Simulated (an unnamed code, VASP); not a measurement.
# SiC61N: VASP beside the unnamed code

One calculation is typed for both programs; each brings its own data sets. How far apart do they land? Of the first pair: The structure shown is the start of the unnamed-code relaxation below; VASP solves that cell, so the two are compared at the walk's first step.

Main program and level: unnamed code; plane waves, with VASP 6.6.1 beside it; PBE.

## Step 1: Set-up

The cell holds 63 atoms: 61 C, 1 N and 1 Si. Cell: a = 7.143 Å, b = 7.143 Å, c = 7.143 Å, α = 90.0°, β = 90.0°, γ = 90.0°. It derives from C (C (Fd-3m)). Nearest the centre at fractional (0.219, 0.219, 0.344): Si63 at 0.96 Å, N62 at 0.98 Å, C8 at 1.92 Å, C7 at 1.95 Å, C5 at 2.04 Å, C4 at 2.04 Å, C24 at 2.28 Å, C39 at 2.29 Å.

## Step 2: unnamed code: relaxation, PBE

Unnamed-code runs on PAW files that the input asks for by source.

The two programs are compared at the cell with which this relaxation starts, whose forces are those of its first step.

Contents of input.yaml:

```yaml
relax:
  f_tol: 0.02
  max_steps: 80
  random_displacement: { amplitude: 0.03, seed: 381 }
crystal:
  lattice:
    - [7.14297566, 0.0, 0.0]
    - [0.0, 7.14297566, 0.0]
    - [0.0, 0.0, 7.14297566]
  atoms:
    - { symbol: C, position: [0.0, 0.0, 0.25] }
    - { symbol: C, position: [0.0, 0.25, 0.0] }
    - { symbol: C, position: [0.25, 0.0, 0.0] }
    - { symbol: "N", position: [0.125, 0.125, 0.375] }
    - { symbol: C, position: [0.125, 0.375, 0.125] }
    - { symbol: C, position: [0.375, 0.125, 0.125] }
    - { symbol: Si, position: [0.312589036, 0.312589036, 0.312589036] }
    - { symbol: C, position: [0.0, 0.0, 0.75] }
    - { symbol: C, position: [0.0, 0.25, 0.5] }
    - { symbol: C, position: [0.25, 0.0, 0.5] }
    - { symbol: C, position: [0.25, 0.25, 0.75] }
    - { symbol: C, position: [0.125, 0.125, 0.875] }
    - { symbol: C, position: [0.125, 0.375, 0.625] }
    - { symbol: C, position: [0.375, 0.125, 0.625] }
    - { symbol: C, position: [0.375, 0.375, 0.875] }
    - { symbol: C, position: [0.0, 0.5, 0.25] }
    - { symbol: C, position: [0.0, 0.75, 0.0] }
    - { symbol: C, position: [0.25, 0.5, 0.0] }
    - { symbol: C, position: [0.25, 0.75, 0.25] }
    - { symbol: C, position: [0.125, 0.625, 0.375] }
    - { symbol: C, position: [0.125, 0.875, 0.125] }
    - { symbol: C, position: [0.375, 0.625, 0.125] }
    - { symbol: C, position: [0.375, 0.875, 0.375] }
    - { symbol: C, position: [0.0, 0.5, 0.75] }
    - { symbol: C, position: [0.0, 0.75, 0.5] }
    - { symbol: C, position: [0.25, 0.5, 0.5] }
    - { symbol: C, position: [0.25, 0.75, 0.75] }
    - { symbol: C, position: [0.125, 0.625, 0.875] }
    - { symbol: C, position: [0.125, 0.875, 0.625] }
    - { symbol: C, position: [0.375, 0.625, 0.625] }
    - { symbol: C, position: [0.375, 0.875, 0.875] }
    - { symbol: C, position: [0.5, 0.0, 0.25] }
    - { symbol: C, position: [0.5, 0.25, 0.0] }
    - { symbol: C, position: [0.75, 0.0, 0.0] }
    - { symbol: C, position: [0.75, 0.25, 0.25] }
    - { symbol: C, position: [0.625, 0.125, 0.375] }
    - { symbol: C, position: [0.625, 0.375, 0.125] }
    - { symbol: C, position: [0.875, 0.125, 0.125] }
    - { symbol: C, position: [0.875, 0.375, 0.375] }
    - { symbol: C, position: [0.5, 0.0, 0.75] }
    - { symbol: C, position: [0.5, 0.25, 0.5] }
    - { symbol: C, position: [0.75, 0.0, 0.5] }
    - { symbol: C, position: [0.75, 0.25, 0.75] }
    - { symbol: C, position: [0.625, 0.125, 0.875] }
    - { symbol: C, position: [0.625, 0.375, 0.625] }
    - { symbol: C, position: [0.875, 0.125, 0.625] }
    - { symbol: C, position: [0.875, 0.375, 0.875] }
    - { symbol: C, position: [0.5, 0.5, 0.25] }
    - { symbol: C, position: [0.5, 0.75, 0.0] }
    - { symbol: C, position: [0.75, 0.5, 0.0] }
    - { symbol: C, position: [0.75, 0.75, 0.25] }
    - { symbol: C, position: [0.625, 0.625, 0.375] }
    - { symbol: C, position: [0.625, 0.875, 0.125] }
    - { symbol: C, position: [0.875, 0.625, 0.125] }
    - { symbol: C, position: [0.875, 0.875, 0.375] }
    - { symbol: C, position: [0.5, 0.5, 0.75] }
    - { symbol: C, position: [0.5, 0.75, 0.5] }
    - { symbol: C, position: [0.75, 0.5, 0.5] }
    - { symbol: C, position: [0.75, 0.75, 0.75] }
    - { symbol: C, position: [0.625, 0.625, 0.875] }
    - { symbol: C, position: [0.625, 0.875, 0.625] }
    - { symbol: C, position: [0.875, 0.625, 0.625] }
    - { symbol: C, position: [0.875, 0.875, 0.875] }
basis:
  xc_grid: 2
hamiltonian:
  xc: pbe
  pseudopotentials: { kind: paw, source: dft }
kpoints:
  mp_grid: { grid: [1, 1, 1], shift: [0.25, 0.25, 0.25] }
magnetization:
  spin_polarized: true
  initial_magnetization: 1
  spin_locking: { lock_magnetization: hard }
scf:
  occupations: { method: fermi_dirac, width: 0.01 }
  max_iter: 120
output:
  forces: true
checkpoint:
  write: "../relax.run"
  compress: false
  write_wavefunctions: true
  write_every: 100000
```

Run with:

```console
> dft run input.yaml --threads 2 --pin off --max-ram 3768MiB --backend cpu --events-out ev --progress --plain --runs-dir out
```

Numbers of over 12 decimals in the logs are rounded to 6 here.

What it wrote:

```text
Engine: dft, x86_64-unknown-linux-gnu
Pseudopotentials: kind: paw
Pseudopotential: C, paw, valence charge 4, recommended cutoff 820 eV (normal), C.paw
Pseudopotential: N, paw, valence charge 5, recommended cutoff 870 eV (normal), N.paw
Pseudopotential: Si, paw, valence charge 4, recommended cutoff 460 eV (normal), Si.paw
Functional definition: PBE
  parameter kappa = 0.804
  parameter beta = 0.066725
  exchange = pbe_x(kappa = kappa, mu = beta*pi^2/3)
  correlation = pbe_c(beta = beta)
Crystal: 63 atoms, lattice volume = 364.450 Å³
Basis set: ecut = 870 eV, 21247 PW (Γ), exchange–correlation on 144×144×144 points (8 copies of the dense FFT grid, shifted against one another)
Bands: 190, of which v1, the nominal top of the filled ones, is band 127 counted from 1 (126 counted from 0)
Symmetry: 1 space group operations
k-points: 1
Non-local potential: C, projectors of the file, l = 0: 2, l = 1: 2
Non-local potential: N, projectors of the file, l = 0: 2, l = 1: 2, l = 2: 1, l = 3: 1
Non-local potential: Si, projectors of the file, l = 0: 2, l = 1: 3, l = 2: 1
PAW form: soft (Blöchl's): semilocal exchange-correlation on the pseudo side does not see the compensation charge
PAW one-centre angular grid: C, 110 points (default); XC on 64 Gauss nodes
PAW one-centre angular grid: N, 194 points (default); XC on 64 Gauss nodes
PAW one-centre angular grid: Si, 110 points (default); XC on 64 Gauss nodes
Initial density: superposition of atomic densities (chi_scale 0.1, normalization cell, long waves kept (reshape's long-wave potential 0.15 eV rms))
Starting moments: Σ|m| = 1 μB on 63 of 63 sites
Initial wavefunctions: pseudopotential atomic-orbital guess
Functional: x = pbe(κ = 0.804, μ = 0.219515), c = pbe(β = 0.066725)
SCF iter   1: F=—  HF=-16331.653640 eV  |F-HF|=—  |Δ(HF+E_count)|=         —  Δρ=7.09e-2 (↑7.09e-2 ↓6.92e-2)  dr2=5.64e1  dr2_m=6.42e-2  M=1.000 μB ∫|m|=1.001 μB  β_m=0.30  ethr=3.10e-3  ⟨swp⟩=6.0  Hψ=1684  notcnv=0  defer=96
preconditioner: auto → Resta (q_TF=auto, 2.567 Å⁻¹)  ε∞=4.4  [insulator: Δε(μ)=0.068 eV  Ē_g=16.777 eV  σ=0.010 eV  W_gap=0.93  n_scr=92 (ndim 8)  ℏωp=30.9 eV  f_vac=0.000  D(μ)=6.32/eV (n_scr^D=32)  ε∞_Penn≈4.4]
spin=Collinear: Resta preconditioning applied to the charge; magnetization (m = ρ↑ − ρ↓) channel mixes plain (no charge-response kernel on spin).
SCF iter   2: F=—  HF=-16321.129835 eV  |F-HF|=—  |Δ(HF+E_count)|=    1.05e1  Δρ=5.10e-2 (↑5.10e-2 ↓4.99e-2)  dr2=2.86e1  dr2_m=4.48e-2  M=1.000 μB ∫|m|=1.008 μB  β_m=0.65  ethr=3.10e-3  ⟨swp⟩=4.0  Hψ=728  notcnv=0  defer=108
SCF iter   3: F=—  HF=-16311.070413 eV  |F-HF|=—  |Δ(HF+E_count)|=    1.01e1  Δρ=6.95e-3 (↑6.07e-3 ↓6.95e-3)  dr2=5.37e-1  dr2_m=6.93e-3  M=1.000 μB ∫|m|=1.080 μB  β_m=0.65  ethr=3.10e-3  ⟨swp⟩=5.0  Hψ=595  notcnv=0  defer=108
SCF iter   4: F=—  HF=-16311.086036 eV  |F-HF|=—  |Δ(HF+E_count)|=   1.56e-2  Δρ=2.68e-3 (↑2.39e-3 ↓2.68e-3)  dr2=5.73e-2  dr2_m=1.02e-3  M=1.000 μB ∫|m|=1.092 μB  β_m=0.73  ethr=2.12e-4  ⟨swp⟩=3.0  Hψ=621  notcnv=0  defer=108
SCF iter   5: F=—  HF=-16311.119585 eV  |F-HF|=—  |Δ(HF+E_count)|=   3.35e-2  Δρ=1.15e-3 (↑8.01e-4 ↓1.15e-3)  dr2=1.11e-2  dr2_m=3.76e-4  M=1.000 μB ∫|m|=1.096 μB  β_m=0.71  ethr=2.27e-5  ⟨swp⟩=4.0  Hψ=504  notcnv=0  defer=108
SCF iter   6: F=—  HF=-16311.123276 eV  |F-HF|=—  |Δ(HF+E_count)|=   3.69e-3  Δρ=2.60e-4 (↑2.54e-4 ↓2.60e-4)  dr2=4.93e-4  dr2_m=8.12e-6  M=1.000 μB ∫|m|=1.098 μB  β_m=0.75  ethr=4.40e-6  ⟨swp⟩=3.0  Hψ=474  notcnv=0  defer=108
SCF iter   7: F=—  HF=-16311.124419 eV  |F-HF|=—  |Δ(HF+E_count)|=   1.14e-3  Δρ=8.61e-5 (↑8.16e-5 ↓8.61e-5)  dr2=5.27e-5  dr2_m=1.78e-6  M=1.000 μB ∫|m|=1.100 μB  β_m=0.76  ethr=1.95e-7  ⟨swp⟩=2.0  Hψ=633  notcnv=0  defer=108
SCF iter   8: F=—  HF=-16311.124464 eV  |F-HF|=—  |Δ(HF+E_count)|=   4.56e-5  Δρ=2.36e-5 (↑2.27e-5 ↓2.36e-5)  dr2=3.93e-6  dr2_m=1.65e-7  M=1.000 μB ∫|m|=1.100 μB  β_m=0.78  ethr=3.95e-9  ⟨swp⟩=4.0  Hψ=1147  notcnv=0
SCF iter   9: F=-16311.124468 eV  HF=-16311.124468 eV  |F-HF|=9.44e-8  |Δ(HF+E_count)|=   3.31e-6  Δρ=4.90e-6 (↑4.90e-6 ↓4.88e-6)  dr2=1.58e-7  dr2_m=2.97e-8  M=1.000 μB ∫|m|=1.100 μB  ethr=1.55e-9  ⟨swp⟩=3.0  Hψ=894  notcnv=0
SCF 1 converged in 9 iterations: F = -16311.124468 eV  dr2 = 1.58e-7
  greatest PAW one-centre occupation: 0.457 electrons in one spin orbital (limit 2), on the Si atom at site 6 (counted from 0), in its partial waves of l = 0
relax step   1: F+E_penalty+E_count = -16311.12446784 eV  Δ(F+E_penalty+E_count) = +0.000e0 eV  max|allowed force component| = 3.752e0 eV/Å  Δτ_max = 0.0000 Å  (9 SCF iters, dr2 threshold 1.00e-5 eV, accepted)
Initial density: handed on by an earlier stage of this run
Starting moments: Σ|m| = 1 μB on 63 of 63 sites; this step starts from the density that it was given
Initial wavefunctions: those handed on with the density
[...]
k-point 0 ↓: bands = [... 123 lower, 12.3355, 12.7341, 13.3165, 13.9335, 17.6473, 17.9621, 18.1480, 18.3764, ... 59 higher]
--- Relaxed structure (7 steps of the walk, 7 accepted, 0 SCFs on fresh bases) ---
  F+E_penalty+E_count = -16313.61166071 eV   max|allowed force component| = 1.914e-2 eV/Å
  atoms:
    - { symbol: C, position: [0.00163107, 0.00231158, 0.254627] }
    - { symbol: C, position: [0.00414894, 0.253333, 0.004582] }
    - { symbol: C, position: [0.252649, 0.0048298, 0.00458477] }
    - { symbol: N, position: [0.121575, 0.122254, 0.390382] }
    - { symbol: C, position: [0.125292, 0.389413, 0.125032] }
    - { symbol: C, position: [0.388732, 0.125973, 0.125037] }
    - { symbol: Si, position: [0.321430, 0.322114, 0.312099] }
    - { symbol: C, position: [-0.000243008, 0.000441039, 0.753201] }
    - { symbol: C, position: [-0.0044824, 0.246934, 0.505392] }
    - { symbol: C, position: [0.246252, -0.00381063, 0.505395] }
    - { symbol: C, position: [0.249381, 0.250056, 0.751537] }
    - { symbol: C, position: [0.126621, 0.127302, 0.879073] }
    - { symbol: C, position: [0.120183, 0.374962, 0.627729] }
    - { symbol: C, position: [0.374284, 0.120860, 0.627728] }
    - { symbol: C, position: [0.374666, 0.375342, 0.873903] }
    - { symbol: C, position: [-0.00316492, 0.504585, 0.249695] }
    - { symbol: C, position: [-0.000113976, 0.752591, 0.00105778] }
    - { symbol: C, position: [0.249150, 0.505110, -0.00292723] }
    - { symbol: C, position: [0.249767, 0.750786, 0.249767] }
    - { symbol: C, position: [0.119442, 0.627973, 0.375712] }
    - { symbol: C, position: [0.127412, 0.879271, 0.128166] }
    - { symbol: C, position: [0.376805, 0.629863, 0.118915] }
    - { symbol: C, position: [0.373327, 0.874806, 0.374382] }
    - { symbol: C, position: [-0.0034803, 0.500034, 0.751243] }
    - { symbol: C, position: [-0.0034882, 0.750645, 0.501101] }
    - { symbol: C, position: [0.234397, 0.499362, 0.500725] }
[...]
- { symbol: C, position: [0.497322, 0.497998, 0.746358] }
    - { symbol: C, position: [0.496678, 0.746514, 0.497870] }
    - { symbol: C, position: [0.745830, 0.497357, 0.497868] }
    - { symbol: C, position: [0.748429, 0.749110, 0.749355] }
    - { symbol: C, position: [0.624003, 0.624684, 0.872205] }
    - { symbol: C, position: [0.623198, 0.872447, 0.624305] }
    - { symbol: C, position: [0.871765, 0.623874, 0.624308] }
    - { symbol: C, position: [0.874999, 0.875680, 0.875806] }
```

Elapsed: 3.8 min, on 2 threads of Intel Xeon Platinum 8259CL at 2.50GHz (Skylake/Cascade Lake), shared host; peak memory 2.3 GiB.

## Step 3: VASP: single point, PBE, start cell, pair 1

The same cell, functional, mesh and smearing now go to VASP, with its own data sets.

Lines of VASP's logs that name or quote its potential files are left out.

Contents of INCAR:

```
SYSTEM = SiC61N
PREC = Accurate
ENCUT = 520
EDIFF = 1E-06
NELM = 200
ISMEAR = -1
SIGMA = 0.01
LREAL = Auto
ALGO = Normal
GGA = PE
NBANDS = 176
ISPIN = 2
MAGMOM = -0 -0 -0 0.09 0.09 0 0 0 0 0 0 0 0 0.01 0 0 0 0.01 0 0 0 0.01 0.01 0.07 0.01 0.01 0 -0 0.01 0.01 0 0 0 0.01 0 0 0 0.01 0.07 0.01 0.01 0.01 -0 0 0.01 0 0 0 0.01 -0 0.01 0.01 0.01 0 0 0 0 0 0 0 0 0 0.01
LORBIT = 11
LWAVE = .FALSE.
LCHARG = .FALSE.
ISIF = 2
ISYM = 0
NUPDOWN = 1
LASPH = .TRUE.
GGA_COMPAT = .FALSE.
NCORE = 2
```

Contents of POSCAR:

```
SiC61N
1.0
    7.1429756587      0.0000000000      0.0000000000
    0.0000000000      7.1429756587      0.0000000000
    0.0000000000      0.0000000000      7.1429756587
C N Si
61 1 1
Direct
    0.0022882620      0.9971579072      0.2479200665
    0.9977496773      0.2534608945      0.0007729272
    0.2467083866      0.0004796320      0.9974359425
    0.1215093039      0.3732938662      0.1234051524
    0.3787550356      0.1239752230      0.1265777798
    0.0002951151      0.9977989565      0.7535647967
    0.0007968668      0.2515409664      0.5038249004
    0.2487473127      0.9999032616      0.4959924504
    0.2498055552      0.2474192948      0.7533077610
    0.1265076410      0.1272522886      0.8717917150
    0.1232731346      0.3731899880      0.6283735539
    0.3717537518      0.1253452402      0.6223577137
    0.3717072726      0.3754134311      0.8724257645
    0.0026840355      0.5029886943      0.2487739123
    0.0000065799      0.7535197174      0.9977085180
    0.2488471311      0.5039595782      0.0007953268
    0.2517961821      0.7509886994      0.2536654311
    0.1224856477      0.6264800853      0.3719790080
    0.1233186339      0.8735772454      0.1285761066
    0.3752889731      0.6282107366      0.1276920213
    0.3719484885      0.8760405045      0.3776916133
    0.9963807801      0.5016374367      0.7486363185
    0.9971979465      0.7528334488      0.5013262219
    0.2483889187      0.4981107552      0.4966125001
    0.2480883437      0.7465430732      0.7485734595
    0.1289639002      0.6236248327      0.8751894587
    0.1256887945      0.8791399131      0.6251608872
    0.3743508487      0.6289548242      0.6237441107
    0.3729923112      0.8786482413      0.8744534909
    0.4963875238      0.9979182345      0.2505058236
    0.5012581830      0.2514810474      0.9962766218
    0.7465313134      0.9978303160      0.9990513757
    0.7472031622      0.2527884857      0.2514289682
    0.6225152111      0.1216718412      0.3756232876
    0.6248162129      0.3787833151      0.1268143759
    0.8759668658      0.1289862998      0.1240981409
    0.8770088685      0.3719557684      0.3770823434
    0.4966782990      0.0020733656      0.7515187306
    0.4981848140      0.2512368914      0.4964201433
    0.7465282334      0.0013511176      0.5019394117
    0.7510703181      0.2538211085      0.7486241387
    0.6224292525      0.1225000675      0.8728134181
    0.6278048833      0.3781260261      0.6249977899
    0.8713197829      0.1234926510      0.6263503075
    0.8727441192      0.3747953413      0.8785368031
    0.5029403951      0.4979608177      0.2521989555
    0.5028033374      0.7483549231      0.9973401841
    0.7537705933      0.5018113138      0.9996250862
    0.7500988742      0.7461240601      0.2483855587
    0.6228282459      0.6214173493      0.3752955530
    0.6283141949      0.8734375277      0.1270527919
    0.8737294229      0.6222186960      0.1278791982
    0.8752383179      0.8708183112      0.3753102528
    0.4987876440      0.5034534866      0.7520599617
    0.5020943891      0.7471195836      0.5022261270
    0.7465027539      0.4978611394      0.4990868190
    0.7492087690      0.7458780842      0.7498491183
    0.6287141682      0.6269602773      0.8750398011
    0.6284756122      0.8763423395      0.6230614820
    0.8739021800      0.6218908215      0.6223985930
    0.8790349149      0.8741281363      0.8742259947
    0.1211121305      0.1265397004      0.3746081644
    0.3097063613      0.3142331862      0.3151631907
```

Contents of KPOINTS:

```
Points of the shifted mesh
1
Reciprocal
 0.2500000000  0.2500000000  0.2500000000 1
```

PAW data sets: C, N and Si (PBE family, release 64).

Run with:

```console
> mpirun -np 8 vasp_std
```

What it wrote:

```text
[banner, memory and clock lines left out]
running    8 mpi-ranks, on    1 nodes
[...]
LDA part: xc-table for (Slater+PW92), standard interpolation
 POSCAR, INCAR and KPOINTS ok, starting setup
[...]
entering main loop
       N       E                     dE             d eps       ncg     rms          rms(c)
DAV:   1     0.779925824125E+03    0.77993E+03   -0.13335E+05   704   0.141E+03
DAV:   2    -0.512253885043E+03   -0.12922E+04   -0.12246E+04   864   0.279E+02
DAV:   3    -0.579510358341E+03   -0.67256E+02   -0.66590E+02   896   0.596E+01
DAV:   4    -0.580767161075E+03   -0.12568E+01   -0.12525E+01   912   0.809E+00
[...]
DAV:  15    -0.560476401558E+03   -0.18471E-04   -0.21004E-05   824   0.120E-02    0.104E-02
DAV:  16    -0.560476406060E+03   -0.45021E-05   -0.44351E-06   752   0.641E-03    0.398E-03
DAV:  17    -0.560476406361E+03   -0.30091E-06   -0.69400E-07   456   0.217E-03
   1 F= -.56047641E+03 E0= -.56047641E+03  d E =-.121387E-05  mag=     1.0000
```

From OUTCAR (step 3):

```text
  FREE ENERGIE OF THE ION-ELECTRON SYSTEM (eV)
  ---------------------------------------------------
  free  energy   TOTEN  =      -560.4764063614 eV

  energy  without entropy=     -560.4764051475  energy(sigma->0) =     -560.47640575

 magnetization (x)
# of ion       s       p       d       tot
------------------------------------------
    1       -0.000  -0.000   0.000  -0.000
    2       -0.001  -0.003   0.000  -0.003
    3       -0.001  -0.002   0.000  -0.003
    4        0.014   0.099   0.000   0.113
    5        0.011   0.089   0.000   0.101
    6       -0.000   0.001   0.000   0.001
    7        0.000   0.001   0.000   0.001
    8        0.000   0.001   0.000   0.001
    9       -0.000   0.003   0.000   0.003
   10        0.000   0.004   0.000   0.004
   11       -0.000   0.002   0.000   0.002
   12        0.000   0.007   0.000   0.007
   13        0.000   0.004   0.000   0.004
[...]
--------------------------------------------------
tot          0.054   0.615   0.000   0.669

[... 1 further part left out ...]
```

The run ends at a pressure of 3.47 GPa, with forces up to 3.9 eV/Å.

## Step 4: Differences

Known differences besides the potentials themselves: VASP starts from the moments at which the unnamed code ended; the cutoff is 870 eV in the unnamed code and 520 eV in VASP (PREC = Accurate, projectors in real space). Total energies have different zeros and are not compared.

Forces on 7 of the 63 atoms, those with the largest forces and the largest differences (eV/Å; atoms numbered as in POSCAR):

| atom | unnamed code x, y, z | VASP x, y, z |
| --- | --- | --- |
| C4 | 0.925, 3.752, 0.017 | 0.947, 3.743, 0.029 |
| C24 | -3.058, 0.219, 1.464 | -3.038, 0.200, 1.452 |
| C39 | 0.259, -3.180, 1.592 | 0.245, -3.164, 1.579 |
| C43 | -2.095, -0.201, -0.493 | -2.107, -0.202, -0.492 |
| C46 | -1.425, 0.323, -3.160 | -1.446, 0.307, -3.152 |
| N62 | 0.298, -1.058, 2.788 | 0.311, -1.041, 2.780 |
| Si63 | 1.503, 0.967, -1.518 | 1.494, 0.958, -1.522 |

The forces differ by 7.4 meV/Å r.m.s., which is 0.7 % of the r.m.s. force of 1.039 eV/Å (both taken over all components). Moments aren't recorded for both runs of this pair, so they may hold unlike magnetic states.

## Step 5: unnamed code: relaxation, PBE

This run makes the geometry at which the two programs are then compared.

The structure compared here is the end of the unnamed-code relaxation.

This is the run of step 2 again, met here at its other cell.

(Part 1 of 2 ends here.)

[Lines on the potential files, build, host, timing and source positions are cut from VASP's logs without a mark.]

[Logs are printed without paths, hosts, clocks, repeated set-up lines and the standing remarks that a program may print on its own settings, such as how far it seeks lower states.]

[Hosts, paths, dates, database ids (printed as entryN), source tags and the programs' standing remarks are cut or masked in the printed files.]

[VASP runs that did not converge can be left out without a line of their own.]
